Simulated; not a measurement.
Al$_{3}$Cu: comparing deformations

These are results of DFT r2SCAN, scalar-relativistic, plane waves, PAW, not measurements. Cutoff 500 eV, Γ-centred 18×18×6 k-points, Gaussian smearing of 0.15 eV. No spin polarisation. Energies are free energies at this smearing, counted from the undisturbed cell; pressure is positive in compression.

The starting cell (relaxed at this level; it needn't be the usual structure):

```xyz
4
Lattice="2.7738 0.0000 0.0000 0.0000 2.7738 0.0000 0.0000 0.0000 7.5919" Properties=species:S:1:pos:R:3 pbc="T T T"
Al    0.0000    0.0000    3.7959
Al    1.3869    1.3869    1.6903
Al    1.3869    1.3869    5.9016
Cu    0.0000    0.0000    0.0000
```

The cell is strained by ε times a Voigt pattern (xx, yy, zz, yz, xz, xy; engineering shear) with fractional coordinates fixed. τ = (1/V0) dE/dε comes from the stress tensor. Of each scan, only the three points used here are listed.

```
            pattern        ε  τ (GPa)
 (0, 0, 0, 0, 1, 0)  -0.0075    -0.45
 (0, 0, 0, 0, 1, 0)   0.0000     0.00
 (0, 0, 0, 0, 1, 0)   0.0075     0.45
(1, -1, 0, 0, 0, 0)  -0.0075    -2.65
(1, -1, 0, 0, 0, 0)   0.0000     0.00
(1, -1, 0, 0, 0, 0)   0.0075     2.65
```

**Question.** Which constants do the scans give, and which deformation costs least for the same size of strain tensor?

**Answer.** The slope dτ/dε at zero (parabola through three points) is pᵀCp: (0, 0, 0, 0, 1, 0) gives C55 = 60 GPa; (1, -1, 0, 0, 0, 0) gives C11 + C22 − 2 C12 = 354 GPa. The size of the strain tensor, ε:ε, is ε² times 0.5, 2.0. Per unit of it the stiffnesses are 121, 177 GPa, so (0, 0, 0, 0, 1, 0) is the softest of these: at ε:ε = (1 %)² the quadratic term costs 0.55 meV/atom against 0.81 for the stiffest. These are clamped-ion values.

Forces appear on the atoms along this scan, and letting them relax would lower the energy and soften the response. In a metal these slopes depend on the k mesh and the smearing.

Time and hardware: 17 of the runs behind this (r2SCAN single point; inputs of 4 atoms) took 14 to 49 s of wall time each (median 21 s), on 1 to 2 threads of AMD EPYC 9R45 (Zen 5) or Intel Xeon at 2.5 GHz (Skylake/Cascade Lake). Launch command of the longest: `dft run input.yaml --threads 2 --pin off --max-ram 5120MiB --backend cpu --events-out ev --progress --plain --runs-dir out`. The hosts were shared, so the times are rough. The program was a development build.
